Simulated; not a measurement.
B2Ru: convergence with k mesh

Input of the first run (k mesh 3 × 2 × 2); the others differ in this setting and in those tied to it:

The input input.yaml:

```yaml
crystal:
  lattice:
    - [2.865, 0.0, 0.0]
    - [0.0, 4.645, 0.0]
    - [0.0, 0.0, 4.045]
  atoms:
    - { symbol: Ru, position: [0.492755, 0.491338, 0.150722] }
    - { symbol: Ru, position: [0.015661, -0.009828, 0.849632] }
    - { symbol: B, position: [0.490295, 0.691987, 0.641796] }
    - { symbol: B, position: [0.495565, 0.312842, 0.640262] }
    - { symbol: B, position: [0.006081, 0.193174, 0.350591] }
    - { symbol: B, position: [-0.004739, 0.818713, 0.371125] }
hamiltonian:
  xc: r2scan
  pseudopotentials: { kind: nc, accuracy: standard }
kpoints:
  mp_grid: { grid: [3, 2, 2] }
scf:
  occupations: { method: cold, width: 0.05 }
output:
  forces: true
  stress: true
  eigenvalues: true
```

Potentials or basis: PseudoDojo standard (PBE files).

Launch:

```bash
$ dft run input.yaml --threads 2 --pin off --max-ram 5632MiB --backend cpu --events-out ev --progress --plain --runs-dir out
```

The cell isn't the ideal one: atoms moved at random, drawn with an rms of 0.05 Å.

Hardware: 2 threads of Arm Neoverse V2, on a shared host.

Question: The values tried are 3 × 2 × 2, 4 × 2 × 3, 4 × 3 × 3, 5 × 4 × 4, 7 × 4 × 5, 8 × 5 × 6, 10 × 7 × 8, 13 × 8 × 9, 15 × 10 × 11, loosest first. From which on does the pressure stay within 0.1 GPa of the tightest run that finished?

Answer: From 7 × 4 × 5 on.

```
      k mesh  energy less the tightest run, at zero smearing (meV/atom)  pressure (GPa)  largest force (eV/Å)  SCF cycles  CPU time (s)  peak memory (GiB)
   3 × 2 × 2                                                       1.27            0.36                 2.173          10            13                0.5
   4 × 2 × 3                                                      12.23            1.24                 1.485          10            19               0.52
   4 × 3 × 3                                                      -6.80            0.72                 1.557          11            27               0.53
   5 × 4 × 4                                                       5.24            1.38                 1.780          11            46               0.59
   7 × 4 × 5                                                       1.32            1.12                 1.732          11            79               0.68
   8 × 5 × 6                                                       0.23            1.17                 1.774          11           120               0.82
  10 × 7 × 8                                                      -0.31            1.15                 1.750           9           240                1.3
  13 × 8 × 9                                                       0.50            1.14                 1.771          10           380                1.8
15 × 10 × 11                                                       0.00            1.13                 1.760          10           760                2.9
```

Against the tightest run, the energy stays within 1 meV/atom from 8 × 5 × 6 on. Not settled before the last step: the largest force (to 0.005 eV/Å). Meshes of other sizes hit other points, so gaps and Fermi surfaces needn't settle smoothly. The tightest run that finished is the yardstick and may itself not be fully converged.

Caveat, for the tightest run too: the meta-GGA runs on potentials made for a GGA; the potentials were made for another functional, which shifts forces and pressure.
